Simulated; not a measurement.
## Band structure of CoBr₂

```xyz
3
Lattice="3.7280 0.0000 0.0000 -1.8640 3.2285 0.0000 0.0000 0.0000 6.1690" Properties=species:S:1:pos:R:3 pbc="T T T"
Co    0.0000    0.0000    0.0000
Br    0.0000    2.1524    1.5422
Br    1.8640    1.0762    4.6267
```

Atoms are numbered in the order listed.

Conventional cell: a = 3.728 Å, b = 3.728 Å, c = 6.169 Å, α = 90.00°, β = 90.00°, γ = 120.00°. Co (atom 1) has 6 Br at 2.65 Å as nearest neighbours. Br (atom 2) has 3 Co at 2.65 Å as nearest neighbours.

The cell is COD entry 9016149, as deposited and not checked against the literature; nothing was relaxed. Its inner coordinates are ideal values, not refined ones.

Other magnetic orders may lie lower; this is the state that the run reached.

All numbers below come from DFT, PBE, all-electron LAPW, scalar-relativistic.

The runs use a Γ-centred 10×10×6 k mesh, Fermi–Dirac smearing of 0.08 eV, basis error target 1 meV/atom, spin-polarised from start moments Co1 2 μB, ending with a cell moment of 3.00 μB.

Points in fractions of the reciprocal vectors of this cell: Γ (0, 0, 0), M (0.5, 0, 0), K (0.333, 0.333, 0), A (0, 0, 0.5), L (0.5, 0, 0.5), H (0.333, 0.333, 0.5). The path joins them by straight lines in the order Γ–M–K–Γ–A–L–H–A–L; legs that retrace an earlier one aren't tabulated. Energies are in eV from the top of the valence band.

Question: Metal or insulator at this level of theory?

Answer: An insulator or semiconductor: gap 0.34 eV, indirect from M (0.5, 0, 0) to Γ (so small a gap may close at points that the mesh and path miss).

Question: Tabulate bands 29 to 35 of the spin-down channel, counted from the lowest band of the run, along the path.

Answer: 
```
k (1/Å)  point  band 29  band 30  band 31  band 32  band 33  band 34  band 35
   0.00      Γ    -0.87    -0.87    -0.55    -0.55     0.34     1.63     1.63
   0.24           -1.21    -0.99    -0.46    -0.31     0.42     1.52     1.59
   0.49           -1.65    -1.41    -0.47    -0.11     0.49     1.52     1.55
   0.73           -1.99    -1.97    -0.50    -0.02     0.52     1.55     1.57
   0.97      M    -2.21    -2.14    -0.51     0.00     0.50     1.56     1.57
   1.11           -2.36    -2.27    -0.40     0.00     0.49     1.46     1.55
   1.25           -2.43    -2.40    -0.23    -0.02     0.47     1.28     1.48
   1.39           -2.62    -2.43    -0.10    -0.04     0.44     1.21     1.38
   1.53      K    -2.54    -2.54    -0.06    -0.06     0.42     1.27     1.27
   1.82           -2.47    -2.10    -0.14    -0.06     0.47     1.14     1.55
   2.10           -1.97    -1.51    -0.30    -0.11     0.50     1.29     1.64
   2.38           -1.33    -1.03    -0.41    -0.29     0.43     1.54     1.54
   2.66      Γ    -0.87    -0.87    -0.55    -0.55     0.34     1.63     1.63
   2.79           -0.89    -0.89    -0.55    -0.55     0.36     1.64     1.64
   2.91           -0.93    -0.93    -0.55    -0.55     0.38     1.68     1.68
   3.04           -0.98    -0.98    -0.55    -0.55     0.39     1.72     1.72
   3.17      A    -1.00    -1.00    -0.55    -0.55     0.40     1.73     1.73
   3.41           -1.64    -1.29    -0.46    -0.33     0.54     1.42     1.65
   3.65           -1.88    -1.65    -0.46    -0.12     0.62     1.24     1.50
   3.90           -1.97    -1.85    -0.50    -0.04     0.56     1.42     1.49
   4.14      L    -1.95    -1.90    -0.52    -0.02     0.51     1.39     1.68
   4.28           -2.06    -1.97    -0.42    -0.03     0.50     1.38     1.68
   4.42           -2.15    -2.01    -0.26    -0.05     0.47     1.39     1.68
   4.56           -2.12    -2.06    -0.15    -0.08     0.44     1.47     1.64
   4.70      H    -2.09    -2.09    -0.10    -0.10     0.43     1.57     1.57
   4.98           -2.16    -2.04    -0.17    -0.11     0.49     1.40     1.57
   5.26           -2.07    -1.88    -0.30    -0.14     0.61     1.29     1.39
   5.55           -1.75    -1.41    -0.41    -0.32     0.57     1.37     1.61
   5.83      A    -1.00    -1.00    -0.55    -0.55     0.40     1.73     1.73
```

Kohn–Sham gaps of semilocal functionals usually fall short of measured ones.

Run time: the run behind this (3 atoms in its input) needed 2.7 min of wall time on one thread (processor not recorded). The program was a development build.
